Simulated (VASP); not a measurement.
# MoP2 (Cmc2_1) in VASP: notebook

One crystal, MoP2, is run at these levels: PBE; tasks: optical spectrum, density of states, electric field gradients, core levels.

Program: VASP 6.6.1. These are calculated values, not measurements. Logs are shortened: lines on timing, memory, paths and dates and some standing lists are left out, and cuts for length are marked.

### Step 1. The crystal as given

It takes space group Cmc2_1 (No. 36, orthorhombic). The conventional cell has a = 3.163 Å, b = 11.197 Å, c = 4.994 Å, α = 90.00°, β = 90.00°, γ = 90.00°. Around Mo (site symmetry m) lie 7 P at 2.48 to 2.51 Å. P (site symmetry m) has 1 P at 2.15 Å as nearest neighbours. Around P (site symmetry m) lie 1 P at 2.15 Å.

The cell is a database's computed one.

### Step 2. Optical spectrum, PBE

File INCAR:

```
SYSTEM = MoP2
ALGO = Normal ; CSHIFT = 0.05
EDIFF = 1E-6 ; ENCUT = 520
GGA = PE ; ISIF = 2
ISMEAR = 0 ; LASPH = .True.
LCHARG = .False. ; LOPTICS = .True.
LREAL = .False. ; LWAVE = .False.
NBANDS = 72 ; NEDOS = 2000
NELM = 80 ; PREC = Accurate
SIGMA = 0.02
```

File KPOINTS:

```
k-points
0
Gamma
  9 9 6
  0 0 0
```

File POSCAR:

```
MoP2
1.0
    1.5816962839     -5.5984783355      0.0000000000
    1.5816962839      5.5984783355      0.0000000000
    0.0000000000      0.0000000000      4.9944228700
Mo P
2 4
Direct
    0.0935250400      0.9064749600      0.9990660400
    0.9064749600      0.0935250400      0.4990660400
    0.7003533300      0.2996466700      0.6957075300
    0.2996466700      0.7003533300      0.1957075300
    0.4308797000      0.5691203000      0.8802274400
    0.5691203000      0.4308797000      0.3802274400
```

Potentials or basis: VASP PAW PBE potentials, release 64 (Mo_sv, P).

Command:

```
$ cat potpaw_PBE.64/Mo_sv/POTCAR potpaw_PBE.64/P/POTCAR > POTCAR
$ mpirun -np 1 vasp_std > vasp.out
```

OUTCAR:

```text
SYSTEM = MoP2
   EDIFF = 1E-6
   ENCUT = 520
   GGA = PE
   ISIF = 2
   ISMEAR = 0
   LASPH = .True.
   LREAL = .False.
   NELM = 80
   PREC = Accurate

 ion  position               nearest neighbor table
   1  0.094  0.906  0.999-   5 2.48   5 2.48   6 2.49   6 2.49   3 2.50   3 2.50   4 2.51   2 3.26
                             2 3.26
   2  0.906  0.094  0.499-   6 2.48   6 2.48   5 2.49   5 2.49   4 2.50   4 2.50   3 2.51   1 3.26
                             1 3.26
   3  0.700  0.300  0.696-   6 2.15   1 2.50   1 2.50   2 2.51
   4  0.300  0.700  0.196-   5 2.15   2 2.50   2 2.50   1 2.51
   5  0.431  0.569  0.880-   4 2.15   1 2.48   1 2.48   2 2.49   2 2.49   6 2.94   6 2.94
   6  0.569  0.431  0.380-   3 2.15   2 2.48   2 2.48   1 2.49   1 2.49   5 2.94   5 2.94

  LATTYP: Found a base centered orthorhombic cell.
 ALAT       =     3.1633925678
 B/A-ratio  =     3.5395406770
 C/A-ratio  =     1.5788185510

  Lattice vectors:

 A1 = (   1.5816962839,  -5.5984783355,   0.0000000000)
 A2 = (   1.5816962839,   5.5984783355,   0.0000000000)
 A3 = (   0.0000000000,   0.0000000000,   4.9944228700)

Analysis of symmetry for initial positions (statically):
=====================================================================
 Subroutine PRICEL returns:
 Original cell was already a primitive cell.

 Routine SETGRP: Setting up the symmetry group for a
 base centered orthorhombic supercell.

 Subroutine GETGRP returns: Found  4 space group operations
 (whereof  2 operations were pure point group operations)
 out of a pool of  8 trial point group operations.

The static configuration has the point symmetry C_1h.
 The point group associated with its full space group is C_2v.
[... 1130 lines left out ...]
 -----------------------------------------------------------------------------
  energy-cutoff  :      520.00
  volume of cell :       88.45
      direct lattice vectors                 reciprocal lattice vectors
     1.581696284 -5.598478336  0.000000000     0.316116315 -0.089309982  0.000000000
     1.581696284  5.598478336  0.000000000     0.316116315  0.089309982  0.000000000
     0.000000000  0.000000000  4.994422870     0.000000000  0.000000000  0.200223334

 POSITION                                       TOTAL-FORCE (eV/Angst)
 -----------------------------------------------------------------------------------
      1.58170      4.55128      4.98976         0.000000      0.017388     -0.020767
      1.58170     -4.55128      2.49255         0.000000     -0.017388     -0.020767
      1.58170     -2.24335      3.47466         0.000000     -0.273960      0.096299
      1.58170      2.24335      0.97745         0.000000      0.273960      0.096299
      1.58170      0.77394      4.39623         0.000000     -0.019474     -0.075532
      1.58170     -0.77394      1.89902         0.000000      0.019474     -0.075532
 -----------------------------------------------------------------------------------
    total drift:                               -0.000000     -0.000000      0.000887

  FREE ENERGIE OF THE ION-ELECTRON SYSTEM (eV)
  ---------------------------------------------------
  free  energy   TOTEN  =       -46.6240518308 eV

  energy  without entropy=      -46.6237420664  energy(sigma->0) =      -46.62389695

 electrical conductivity sigma (Mega S m-1) (frequency dependency in vasprun.xml)
  --------------------------------------------------------------------------------------
       0.002       0.000       0.000
       0.000       0.001       0.000
       0.000       0.000       0.013

  frequency dependent IMAGINARY DIELECTRIC FUNCTION (independent particle, no local field effects) density-density
     E(ev)      X         Y         Z        XY        YZ        ZX
  --------------------------------------------------------------------------------------------------------------
     0.00000     0.00000     0.00000     0.00000     0.00000     0.00000     0.00000
     1.06718     5.86968    12.83108     0.52800     0.00000     0.00000     0.00000
     2.13436     7.72652    10.57110    16.37361     0.00000     0.00000     0.00000
     3.20154    19.26429    24.68004    20.28272     0.00000     0.00000     0.00000
     4.26872    21.31291    41.71222    33.57733     0.00000     0.00000     0.00000
     5.33590    20.07616    17.78819    20.28403     0.00000     0.00000     0.00000
[... 92 lines left out ...]
   104.58357     0.00000     0.00000     0.00000     0.00000     0.00000     0.00000
   105.65075     0.00000     0.00000     0.00000     0.00000     0.00000     0.00000

  frequency dependent      REAL DIELECTRIC FUNCTION (independent particle, no local field effects) density-density
     E(ev)        X           Y           Z          XY          YZ          ZX
  --------------------------------------------------------------------------------------------------------------
     0.00000    29.53719    32.69070    27.70821     0.00000     0.00000     0.00000
     1.06718    28.73630    27.24249    26.13102     0.00000     0.00000     0.00000
     2.13436    12.56544    18.50955    20.28877     0.00000     0.00000     0.00000
     3.20154     8.88794    10.40914    10.70618     0.00000     0.00000     0.00000
     4.26872     3.77501     5.50904     9.59738     0.00000     0.00000     0.00000
     5.33590    -0.98710    -1.06918    -5.07073     0.00000     0.00000     0.00000
[... 92 lines left out ...]
   104.58357     0.94300     0.94316     0.94336     0.00000     0.00000     0.00000
   105.65075     0.94420     0.94436     0.94456     0.00000     0.00000     0.00000

  frequency dependent IMAGINARY DIELECTRIC FUNCTION (independent particle, no local field effects) current-current
     E(ev)      X         Y         Z        XY        YZ        ZX
  --------------------------------------------------------------------------------------------------------------
     0.00000     0.00000     0.00000     0.00000     0.00000     0.00000     0.00000
     1.06718     5.83062    12.83157     0.51945     0.00000     0.00000     0.00000
     2.13436     7.80087    10.68080    16.56603     0.00000     0.00000     0.00000
     3.20154    19.26192    24.64061    20.24699     0.00000     0.00000     0.00000
     4.26872    21.30747    41.72121    33.60407     0.00000     0.00000     0.00000
     5.33590    20.07389    17.79686    20.26060     0.00000     0.00000     0.00000
[... 92 lines left out ...]
   104.58357     0.00000     0.00000     0.00000     0.00000     0.00000     0.00000
   105.65075     0.00000     0.00000     0.00000     0.00000     0.00000     0.00000

  frequency dependent      REAL DIELECTRIC FUNCTION (independent particle, no local field effects) current-current
     E(ev)        X           Y           Z          XY          YZ          ZX
  --------------------------------------------------------------------------------------------------------------
     0.00000    29.42901    32.48800    27.62902     0.00000     0.00000     0.00000
     1.06718    28.12477    25.81180    25.60523     0.00000     0.00000     0.00000
     2.13436    11.66881    17.82357    19.50607     0.00000     0.00000     0.00000
     3.20154     8.25411     9.71401    10.03284     0.00000     0.00000     0.00000
     4.26872     3.35013     4.80682     8.99473     0.00000     0.00000     0.00000
     5.33590    -1.33798    -1.42193    -5.45452     0.00000     0.00000     0.00000
[... 92 lines left out ...]
   104.58357     0.94300     0.94316     0.94337     0.00000     0.00000     0.00000
   105.65075     0.94421     0.94436     0.94456     0.00000     0.00000     0.00000
```

OSZICAR:

```text
N       E                     dE             d eps       ncg     rms          rms(c)
DAV:   1     0.435678017649E+03    0.43568E+03   -0.22296E+04 14408   0.641E+02
DAV:   2    -0.327389294504E+02   -0.46842E+03   -0.44346E+03 16504   0.224E+02
DAV:   3    -0.484473499611E+02   -0.15708E+02   -0.15483E+02 17056   0.409E+01
DAV:   4    -0.485308466795E+02   -0.83497E-01   -0.83473E-01 16712   0.305E+00
DAV:   5    -0.485314541111E+02   -0.60743E-03   -0.60742E-03 16672   0.245E-01    0.297E+01
DAV:   6    -0.471400159894E+02    0.13914E+01   -0.14149E+00 16584   0.874E+00    0.842E+00
DAV:   7    -0.467623924187E+02    0.37762E+00   -0.28868E-01 16032   0.430E+00    0.775E+00
DAV:   8    -0.466248554949E+02    0.13754E+00   -0.79353E-02 16264   0.184E+00    0.898E-01
DAV:   9    -0.466239337945E+02    0.92170E-03   -0.13995E-02 16392   0.351E-01    0.446E-01
DAV:  10    -0.466239556103E+02   -0.21816E-04   -0.39838E-04 16656   0.767E-02    0.203E-01
DAV:  11    -0.466240471994E+02   -0.91589E-04   -0.11832E-04 16440   0.402E-02    0.405E-02
DAV:  12    -0.466240515209E+02   -0.43215E-05   -0.12483E-05 16568   0.127E-02    0.122E-02
DAV:  13    -0.466240518308E+02   -0.30992E-06   -0.14651E-06 15472   0.422E-03
   1 F= -.46624052E+02 E0= -.46623897E+02  d E =-.309764E-03
 imaginary and real dielectric function
```

Wall time 12 min (1 thread of Intel Xeon Platinum 8375C at 2.90GHz (Ice Lake), shared host); peak memory 1 GiB.

What came out:

```
Free energy            : -46.6241 eV
Pressure               : 1.3 GPa
Largest force          : 0.290 eV/Å
Band gap on the k mesh : none (metal or under the smearing width)
```

Forces in eV/Å, atoms in the order of the input:
```
Mo   0.000  0.017 -0.021
Mo   0.000 -0.017 -0.021
P    0.000 -0.274  0.096
P    0.000  0.274  0.096
P    0.000 -0.019 -0.076
P    0.000  0.019 -0.076
```

Levels at points of the mesh, in eV from the Fermi level:
```
           k point  band 21  band 22  band 23  band 24  band 25  band 26  band 27  band 28
(0.00, 0.00, 0.00)    -2.00    -1.40    -1.05    -0.89     0.35     1.05     1.29     1.84
(0.00, 0.00, 0.50)    -1.04    -1.04    -0.29    -0.29     0.99     0.99     2.15     2.15
```

Dielectric function (mean over the directions given):
| energy (eV) | real part | imaginary part |
| --- | --- | --- |
| 0.27 | 31.17 | 0.00 |
| 0.91 | 23.40 | 6.68 |
| 1.60 | 27.63 | 21.06 |
| 2.29 | 16.41 | 22.85 |
| 2.93 | 13.57 | 22.37 |
| 3.63 | 9.41 | 20.66 |
| 4.32 | 4.95 | 17.07 |
| 5.02 | 0.89 | 22.00 |
| 5.66 | -3.02 | 18.36 |
| 6.35 | -4.04 | 12.02 |
| 7.04 | -6.73 | 6.97 |
| 7.68 | -4.56 | 7.00 |
| 8.38 | -4.76 | 6.32 |
| 9.07 | -4.75 | 4.98 |
| 9.76 | -3.45 | 5.22 |
| 10.40 | -3.60 | 3.16 |
| 11.10 | -3.79 | 2.81 |
| 11.79 | -2.90 | 2.06 |
| 12.49 | -2.52 | 1.27 |
| 13.13 | -2.25 | 1.45 |
| 13.82 | -1.93 | 1.20 |
| 14.51 | -1.69 | 1.08 |
| 15.15 | -1.51 | 0.67 |
| 15.85 | -1.18 | 0.55 |
| 16.54 | -0.96 | 0.53 |
| 17.23 | -0.83 | 0.43 |
| 17.88 | -0.64 | 0.38 |
| 18.57 | -0.50 | 0.31 |
| 19.26 | -0.37 | 0.34 |
| 19.96 | -0.27 | 0.28 |

Caveat: spectra need much finer meshes, so this one isn't converged; independent-particle spectra lack excitons; the intraband (Drude) part of a metal's response may be missing.

(Part 1 of 2 ends here.)
